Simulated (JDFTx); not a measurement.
# AgBr (Fm-3m) in JDFTx: further runs

The runs below take AgBr through equation of state, with LDA.

Everything below comes from runs of JDFTx 1.7.0 (patched build). Logs are shortened: lines on timing, memory, paths and dates and some standing lists are left out, and cuts for length are marked. The log counts tension as positive stress, the text compression.

## (1) The crystal as given

Symmetry: Fm-3m, No. 225, cubic system. The conventional cell has a = 5.740 Å, b = 5.740 Å, c = 5.740 Å, α = 90.00°, β = 90.00°, γ = 90.00°. Around Ag (site symmetry m-3m) lie 6 Br at 2.87 Å. Around Br (site symmetry m-3m) lie 6 Ag at 2.87 Å.

## (2) Equation of state, LDA, 22.22 Å³/atom (volume scaled by 0.94)

Input file AgBr.in:

```
lattice Face-Centered Cubic 10.6261532506
coords-type Lattice
ion Ag     0.0000000000     0.0000000000     0.0000000000 1
ion Br     0.5000000000     0.5000000000     0.5000000000 1

ion-species pseudo/Ag.upf
ion-species pseudo/Br.upf
elec-cutoff 43 344
elec-ex-corr lda-PW
kpoint-folding 8 8 8
elec-smearing Fermi 0.0018374661
elec-n-bands 19
electronic-SCF nIterations 100 energyDiffThreshold 1e-09
electronic-minimize nIterations 30 energyDiffThreshold 1e-7
forces-output-coords Cartesian

dump-name run.$VAR
dump End Ecomponents EigStats BandEigs Kpoints Forces Stress ElecDensity Dtot KEdensity
```

Potentials or basis: PseudoDojo-SR-LDA-0.4.1-standard with smoothed tails.

Started as:

```bash
> jdftx -c 1 -i AgBr.in -o AgBr.out
```

Output:

```text
*************** JDFTx 1.7.0 (patched build) ***************

Input parsed successfully to the following command list (including defaults):

basis kpoint-dependent
coords-type Lattice
core-overlap-check vector
coulomb-interaction Periodic
davidson-band-ratio 1.1
dump End Forces ElecDensity KEdensity Dtot BandEigs EigStats Ecomponents Stress Kpoints
dump-name run.$VAR
elec-cutoff 43 344
elec-eigen-algo Davidson
elec-ex-corr lda-PW
elec-n-bands 19 1
elec-smearing Fermi 0.00183747
electronic-minimize  \
	dirUpdateScheme      FletcherReeves \
	linminMethod         DirUpdateRecommended \
	nIterations          30 \
	history              15 \
	knormThreshold       0 \
	maxThreshold         no \
	energyDiffThreshold  1e-07 \
	nEnergyDiff          2 \
	convergeAll          no \
	alphaTstart          1 \
	alphaTmin            1e-10 \
	updateTestStepSize   yes \
	alphaTreduceFactor   0.1 \
	alphaTincreaseFactor 3 \
	nAlphaAdjustMax      3 \
	wolfeEnergy          0.0001 \
	wolfeGradient        0.9 \
	abortOnFailedStep    no \
	fdTest               no
electronic-scf  \
	nIterations	100 \
	energyDiffThreshold	1e-09 \
	residualThreshold	1e-07 \
	mixFraction	0.5 \
	qMetric	0.8 \
	history	10 \
	nEigSteps	2 \
	eigDiffThreshold	1e-08 \
	mixedVariable	Density \
	qKerker	0.8 \
	qKappa	-1 \
	verbose	no \
	mixFractionMag	1.5
exchange-regularization WignerSeitzTruncated
fluid None
fluid-ex-corr lda-TF lda-PZ
fluid-gummel-loop 10 1.000000e-05
fluid-minimize  \
	dirUpdateScheme      PolakRibiere \
	linminMethod         DirUpdateRecommended \
	nIterations          100 \
	history              15 \
	knormThreshold       0 \
	maxThreshold         no \
	energyDiffThreshold  0 \
	nEnergyDiff          2 \
	convergeAll          no \
	alphaTstart          1 \
	alphaTmin            1e-10 \
	updateTestStepSize   yes \
	alphaTreduceFactor   0.1 \
	alphaTincreaseFactor 3 \
	nAlphaAdjustMax      3 \
	wolfeEnergy          0.0001 \
	wolfeGradient        0.9 \
	abortOnFailedStep    no \
	fdTest               no
fluid-solvent H2O 55.338 ScalarEOS \
	epsBulk 78.4 \
	pMol 0.92466 \
	epsInf 1.77 \
	Pvap 1.06736e-10 \
	sigmaBulk 4.62e-05 \
	Rvdw 2.61727 \
	Res 1.42 \
	tauNuc 343133 \
	poleEl 15 7 1
forces-output-coords Cartesian
ion Ag   0.000000000000000   0.000000000000000   0.000000000000000 1
ion Br   0.500000000000000   0.500000000000000   0.500000000000000 1
ion-species pseudo/Ag.upf
ion-species pseudo/Br.upf
ion-width 0
ionic-minimize  \
	dirUpdateScheme      L-BFGS \
	linminMethod         DirUpdateRecommended \
	nIterations          0 \
	history              15 \
	knormThreshold       0.0001 \
	maxThreshold         no \
	energyDiffThreshold  1e-06 \
	nEnergyDiff          2 \
	convergeAll          no \
	alphaTstart          1 \
	alphaTmin            1e-10 \
	updateTestStepSize   yes \
	alphaTreduceFactor   0.1 \
	alphaTincreaseFactor 3 \
	nAlphaAdjustMax      3 \
	wolfeEnergy          0.0001 \
	wolfeGradient        0.9 \
	abortOnFailedStep    no \
	fdTest               no
kpoint   0.000000000000   0.000000000000   0.000000000000  1.00000000000000
kpoint-folding 8 8 8
latt-move-scale 1 1 1
latt-scale 1 1 1
lattice Face-Centered Cubic 10.6262
lattice-minimize  \
	dirUpdateScheme      L-BFGS \
	linminMethod         DirUpdateRecommended \
	nIterations          0 \
	history              15 \
	knormThreshold       0 \
	maxThreshold         no \
	energyDiffThreshold  1e-06 \
	nEnergyDiff          2 \
	convergeAll          no \
	alphaTstart          1 \
	alphaTmin            1e-10 \
	updateTestStepSize   yes \
	alphaTreduceFactor   0.1 \
	alphaTincreaseFactor 3 \
	nAlphaAdjustMax      3 \
	wolfeEnergy          0.0001 \
	wolfeGradient        0.9 \
	abortOnFailedStep    no \
	fdTest               no
lcao-params -1 1e-06 0.00183747
pcm-variant GLSSA13
perturb-minimize  \
	nIterations            0 \
	algorithm              MINRES \
	residualTol            0.0001 \
	residualDiffThreshold  0.0001 \
	CGBypass               no \
	recomputeResidual      no
spintype no-spin
subspace-rotation-factor 1 yes
symmetries automatic
symmetry-threshold 0.0001

---------- Setting up symmetries ----------
[... 5 lines left out ...]
---------- Initializing the Grid ----------
R =
[            0      5.31308      5.31308  ]
[      5.31308            0      5.31308  ]
[      5.31308      5.31308            0  ]
unit cell volume = 299.963
G =
[  -0.591294   0.591294   0.591294  ]
[   0.591294  -0.591294   0.591294  ]
[   0.591294   0.591294  -0.591294  ]
Minimum fftbox size, Smin = [  64  64  64  ]
Chosen fftbox size, S = [  64  64  64  ]

---------- Initializing tighter grid for wavefunction operations ----------
R =
[            0      5.31308      5.31308  ]
[      5.31308            0      5.31308  ]
[      5.31308      5.31308            0  ]
unit cell volume = 299.963
G =
[  -0.591294   0.591294   0.591294  ]
[   0.591294  -0.591294   0.591294  ]
[   0.591294   0.591294  -0.591294  ]
Minimum fftbox size, Smin = [  48  48  48  ]
Chosen fftbox size, S = [  48  48  48  ]

---------- Exchange Correlation functional ----------
Initalized Slater LDA exchange.
Initalized Perdew-Wang LDA correlation.

---------- Setting up pseudopotentials ----------
Width of ionic core gaussian charges (only for fluid interactions / plotting) set to 0

Reading pseudopotential file 'pseudo/Ag.upf':
  'Ag' pseudopotential, 'SLA  PW   NOGX NOGC' functional
  Generated using ONCVPSP code by D. R. Hamann
  19 valence electrons, 4 orbitals, 6 projectors, 1001 radial grid points, with lMax = 2
    4S    l: 0   occupation:  2.0   eigenvalue: -3.494037
    4P    l: 1   occupation:  6.0   eigenvalue: -2.156004
    4D    l: 2   occupation: 10.0   eigenvalue: -0.281580
    5S    l: 0   occupation:  1.0   eigenvalue: -0.173197
  Core radius for overlap checks: 1.53 bohrs.

Reading pseudopotential file 'pseudo/Br.upf':
  'Br' pseudopotential, 'SLA  PW   NOGX NOGC' functional
  Generated using ONCVPSP code by D. R. Hamann
  7 valence electrons, 2 orbitals, 6 projectors, 1001 radial grid points, with lMax = 2
    4S    l: 0   occupation:  2.0   eigenvalue: -0.746748
    4P    l: 1   occupation:  5.0   eigenvalue: -0.294086
  Core radius for overlap checks: 1.88 bohrs.

Initialized 2 species with 2 total atoms.

Folded 1 k-points by 8x8x8 to 512 k-points.

---------- Setting up k-points, bands, fillings ----------
Reduced to 29 k-points under symmetry.
Computing the number of bands and number of electrons
Calculating initial fillings.
nElectrons:  26.000000   nBands: 19   nStates: 29

----- Setting up reduced wavefunction bases (one per k-point) -----
average nbasis = 4040.416 , ideal nbasis = 4039.847

---------- Setting up ewald sum ----------
Optimum gaussian width for ewald sums = 2.413107 bohr.
Real space sum over 1331 unit cells with max indices [  5  5  5  ]
Reciprocal space sum over 2197 terms with max indices [  6  6  6  ]

---------- Allocating electronic variables ----------
Initializing wave functions:  linear combination of atomic orbitals
Note: number of bands (19) exceeds available atomic orbitals (14)
Ag pseudo-atom occupations:   s ( 2 1 )  p ( 6 )  d ( 10 )
Br pseudo-atom occupations:   s ( 2 )  p ( 5 )
	FillingsUpdate:  mu: +0.357421203  nElectrons: 26.000000
LCAOMinimize: Iter:   0  F: -161.2042495772074062  |grad|_K:  1.224e-03  alpha:  1.000e+00
	FillingsUpdate:  mu: +0.354702485  nElectrons: 26.000000
LCAOMinimize: Iter:   1  F: -161.2088164519525151  |grad|_K:  8.115e-05  alpha:  5.617e-01  linmin: -6.719e-02  cgtest:  1.463e-01
LCAOMinimize: Encountered beta<0, resetting CG.
	FillingsUpdate:  mu: +0.354033450  nElectrons: 26.000000
LCAOMinimize: Iter:   2  F: -161.2088411753602486  |grad|_K:  4.709e-06  alpha:  7.190e-01  linmin:  3.466e-02  cgtest: -1.277e-01
	FillingsUpdate:  mu: +0.354040906  nElectrons: 26.000000
LCAOMinimize: Iter:   3  F: -161.2088412694242265  |grad|_K:  1.365e-06  alpha:  8.312e-01  linmin:  1.251e-04  cgtest:  8.332e-02
	FillingsUpdate:  mu: +0.354047275  nElectrons: 26.000000
LCAOMinimize: Iter:   4  F: -161.2088412757847493  |grad|_K:  5.800e-08  alpha:  6.519e-01  linmin: -3.821e-04  cgtest: -1.848e-02
LCAOMinimize: Converged (|Delta F|<1.000000e-06 for 2 iters).

-------- Electronic minimization -----------
Will mix electronic density at each iteration.
	FillingsUpdate:  mu: +0.354047275  nElectrons: 26.000000
	FillingsUpdate:  mu: +0.349223348  nElectrons: 26.000000
SCF: Cycle:  0   F: -161.243729634983140   dF: -3.489e-02   |Residual|: 5.431e-02   |deigs|: 1.271e-01
	FillingsUpdate:  mu: +0.342476282  nElectrons: 26.000000
SCF: Cycle:  1   F: -161.246728586986478   dF: -2.999e-03   |Residual|: 1.766e-02   |deigs|: 9.486e-03
	FillingsUpdate:  mu: +0.340389064  nElectrons: 26.000000
SCF: Cycle:  2   F: -161.247050443150556   dF: -3.219e-04   |Residual|: 4.620e-03   |deigs|: 2.158e-03
	FillingsUpdate:  mu: +0.340399055  nElectrons: 26.000000
SCF: Cycle:  3   F: -161.247053470026145   dF: -3.027e-06   |Residual|: 1.349e-03   |deigs|: 4.340e-04
	FillingsUpdate:  mu: +0.340319589  nElectrons: 26.000000
SCF: Cycle:  4   F: -161.247053957899595   dF: -4.879e-07   |Residual|: 2.183e-04   |deigs|: 1.912e-04
	FillingsUpdate:  mu: +0.340356524  nElectrons: 26.000000
SCF: Cycle:  5   F: -161.247054045185450   dF: -8.729e-08   |Residual|: 7.486e-05   |deigs|: 7.539e-05
	FillingsUpdate:  mu: +0.340358368  nElectrons: 26.000000
SCF: Cycle:  6   F: -161.247054064422599   dF: -1.924e-08   |Residual|: 2.919e-05   |deigs|: 4.945e-05
	FillingsUpdate:  mu: +0.340354520  nElectrons: 26.000000
SCF: Cycle:  7   F: -161.247054070141246   dF: -5.719e-09   |Residual|: 1.073e-05   |deigs|: 4.908e-05
	FillingsUpdate:  mu: +0.340355015  nElectrons: 26.000000
SCF: Cycle:  8   F: -161.247054071940795   dF: -1.800e-09   |Residual|: 1.032e-05   |deigs|: 1.350e-04
	FillingsUpdate:  mu: +0.340356092  nElectrons: 26.000000
SCF: Cycle:  9   F: -161.247054072398157   dF: -4.574e-10   |Residual|: 1.590e-06   |deigs|: 6.489e-05
	FillingsUpdate:  mu: +0.340356344  nElectrons: 26.000000
SCF: Cycle: 10   F: -161.247054072522275   dF: -1.241e-10   |Residual|: 1.983e-06   |deigs|: 2.478e-05
SCF: Converged (|Delta E|<1.000000e-09 for 2 iters).

Setting wave functions to eigenvectors of Hamiltonian

# Stress tensor in Cartesian coordinates [Eh/a0^3]:
[  4.35548e-05            0            0  ]
[            0  4.35548e-05            0  ]
[            0            0  4.35548e-05  ]

# Ionic positions in lattice coordinates:
ion Ag   0.000000000000000   0.000000000000000   0.000000000000000 1
ion Br   0.500000000000000   0.500000000000000   0.500000000000000 1

# Forces in Cartesian coordinates:
force Ag   0.000000000000000   0.000000000000000  -0.000000000000000 1
force Br   0.000000000000000  -0.000000000000000   0.000000000000000 1

# Energy components:
   Eewald =     -102.0906788462504409
       EH =       50.7347387394628768
     Eloc =     -148.6799235685869576
      Enl =       -0.1030353414153988
      Exc =      -28.2233077973540176
 Exc_core =        9.5397353398671658
       KE =       57.5754241138333214
-------------------------------------
     Etot =     -161.2470473604434176
       TS =        0.0000067120788457
-------------------------------------
        F =     -161.2470540725222747

IonicMinimize: Iter:   0  F: -161.247054072522275  |grad|_K:       -nan
IonicMinimize: None of the convergence criteria satisfied after 0 iterations.

#--- Lowdin population analysis ---
# oxidation-state Ag +0.486
# oxidation-state Br -0.388

Dumping 'run.eigStats' ...
	eMin: -2.985251 at state 0 ( [ +0.000000 +0.000000 +0.000000 ] spin 0 )
	HOMO: +0.330797 at state 4 ( [ +0.000000 +0.000000 +0.500000 ] spin 0 )
	mu  : +0.340356
	LUMO: +0.344599 at state 0 ( [ +0.000000 +0.000000 +0.000000 ] spin 0 )
	eMax: +0.886796 at state 20 ( [ +0.000000 +0.500000 +0.500000 ] spin 0 )
	HOMO-LUMO gap: +0.013802
	Optical gap  : +0.093216 at state 0 ( [ +0.000000 +0.000000 +0.000000 ] spin 0 )
Done!
```

Run time: 36 s. Hardware: 1 thread of AMD EPYC 9R45 (Zen 5), shared host; peak memory 0.17 GiB.

Results:

| Property | Result |
| --- | --- |
| Free energy | -4387.7559 eV |
| Pressure | -1.3 GPa |
| Band gap on the k mesh | 0.38 eV, indirect (least direct gap 2.54 eV) |
| Loewdin charges | Ag +0.49; Br -0.39 e |

## (3) Equation of state, LDA, 22.70 Å³/atom (volume scaled by 0.96)

Edit AgBr.in of step 2 so:

```diff
@@ -1,2 +1,2 @@
-lattice Face-Centered Cubic 10.6261532506
+lattice Face-Centered Cubic 10.7009877816
 coords-type Lattice
@@ -17,2 +17,2 @@
 dump-name run.$VAR
-dump End Ecomponents EigStats BandEigs Kpoints Forces Stress ElecDensity Dtot KEdensity
+dump End Ecomponents EigStats BandEigs Kpoints Forces Stress
```

Potentials or basis: PseudoDojo-SR-LDA-0.4.1-standard with smoothed tails.

Started as:

```bash
> jdftx -c 1 -i AgBr.in -o AgBr.out
```

It took 35 s on 1 thread of AMD EPYC 9R45 (Zen 5), shared host; peak memory 0.17 GiB.

Results (log left out):

```yaml
Free_energy: -4387.7450 eV
Pressure: -2.4 GPa
Band_gap_on_the_k_mesh: 0.37 eV, indirect (least direct gap 2.45 eV)
Loewdin_charges: Ag +0.49; Br -0.39 e
```

## (4) Equation of state, LDA, 23.17 Å³/atom (volume scaled by 0.98)

Edit AgBr.in of step 3 so:

```diff
@@ -1,2 +1,2 @@
-lattice Face-Centered Cubic 10.7009877816
+lattice Face-Centered Cubic 10.7747900294
 coords-type Lattice
```

Started as:

```bash
> jdftx -c 1 -i AgBr.in -o AgBr.out
```

Run time: 35 s. Hardware: 1 thread of AMD EPYC 9R45 (Zen 5), shared host; peak memory 0.17 GiB.

It converged, with:

| Property | Result |
| --- | --- |
| Free energy | -4387.7279 eV |
| Pressure | -3.4 GPa |
| Band gap on the k mesh | 0.37 eV, indirect (least direct gap 2.38 eV) |
| Loewdin charges | Ag +0.49; Br -0.40 e |

## (5) Equation of state, LDA, 23.64 Å³/atom

Edit AgBr.in of step 4 so:

```diff
@@ -1,2 +1,2 @@
-lattice Face-Centered Cubic 10.7747900294
+lattice Face-Centered Cubic 10.8475948732
 coords-type Lattice
```

Started as:

```bash
> jdftx -c 1 -i AgBr.in -o AgBr.out
```

It took 36 s on 1 thread of AMD EPYC 9R45 (Zen 5), shared host; peak memory 0.19 GiB.

It converged, with:

```yaml
Free_energy: -4387.7054 eV
Pressure: -4.2 GPa
Band_gap_on_the_k_mesh: 0.38 eV, indirect (least direct gap 2.31 eV)
Loewdin_charges: Ag +0.49; Br -0.40 e
```

## (6) Equation of state, LDA, 24.12 Å³/atom (volume scaled by 1.02)

Edit AgBr.in of step 5 so:

```diff
@@ -1,2 +1,2 @@
-lattice Face-Centered Cubic 10.8475948732
+lattice Face-Centered Cubic 10.9194353433
 coords-type Lattice
```

Potentials or basis: PseudoDojo-SR-LDA-0.4.1-standard with smoothed tails.

Started as:

```bash
> jdftx -c 1 -i AgBr.in -o AgBr.out
```

Run time: 35 s. Hardware: 1 thread of AMD EPYC 9R45 (Zen 5), shared host; peak memory 0.18 GiB.

The run converged. Its results:

| Quantity | Value |
| --- | --- |
| Free energy | -4387.6781 eV |
| Pressure | -5.0 GPa |
| Band gap on the k mesh | 0.38 eV, indirect (least direct gap 2.24 eV) |
| Loewdin charges | Ag +0.49; Br -0.40 e |

## (7) Equation of state, LDA, 24.59 Å³/atom (volume scaled by 1.04)

Edit AgBr.in of step 6 so:

```diff
@@ -1,2 +1,2 @@
-lattice Face-Centered Cubic 10.9194353433
+lattice Face-Centered Cubic 10.9903427547
 coords-type Lattice
```

Started as:

```bash
> jdftx -c 1 -i AgBr.in -o AgBr.out
```

It took 36 s on 1 thread of AMD EPYC 9R45 (Zen 5), shared host; peak memory 0.18 GiB.

The run converged. Its results:

- Free energy: -4387.6469 eV
- Pressure: -5.6 GPa
- Band gap on the k mesh: 0.38 eV, indirect (least direct gap 2.18 eV)
- Loewdin charges: Ag +0.49; Br -0.41 e

## (8) Equation of state, LDA, 25.06 Å³/atom (volume scaled by 1.06)

Edit AgBr.in of step 7 so:

```diff
@@ -1,2 +1,2 @@
-lattice Face-Centered Cubic 10.9903427547
+lattice Face-Centered Cubic 11.0603468252
 coords-type Lattice
```

Started as:

```bash
> jdftx -c 1 -i AgBr.in -o AgBr.out
```

Run time: 38 s. Hardware: 1 thread of AMD EPYC 9R45 (Zen 5), shared host; peak memory 0.19 GiB.

Results (log left out):

```yaml
Free_energy: -4387.6120 eV
Pressure: -6.2 GPa
Band_gap_on_the_k_mesh: 0.39 eV, indirect (least direct gap 2.12 eV)
Loewdin_charges: Ag +0.49; Br -0.41 e
```

## (9) Equation of state, LDA

Potentials or basis: PseudoDojo-SR-LDA-0.4.1-standard with smoothed tails.

No new run: the results of the series are fitted here.

Results:

* Equilibrium volume: 21.76 Å³/atom (rough: see the caveat)
* Bulk modulus: 64 GPa (rough)

Energy against volume, from the lowest point:
| volume (Å³/atom) | energy (meV/atom) |
| --- | --- |
| 22.225 | 0.00 |
| 22.698 | 5.45 |
| 23.171 | 14.00 |
| 23.644 | 25.26 |
| 24.116 | 38.86 |
| 24.589 | 54.51 |
| 25.062 | 71.91 |

Caveat: the minimum lies near or beyond the end of the volumes run.

## (10) For comparison

An earlier run on the cell as given: functional PBEsol; potentials or basis PseudoDojo-SR-PBEsol-0.4.1-standard with smoothed tails; cutoff 1116 eV; density cutoff 8925 eV; k mesh 8 × 8 × 8; occupations fermi-dirac, width 0.05 eV; no spin polarisation.

- Pressure: -1.7 GPa
- Band gap on the k mesh: 0.50 eV, indirect (least direct gap 2.45 eV)
- Loewdin charges: Ag +0.50; Br -0.41 e
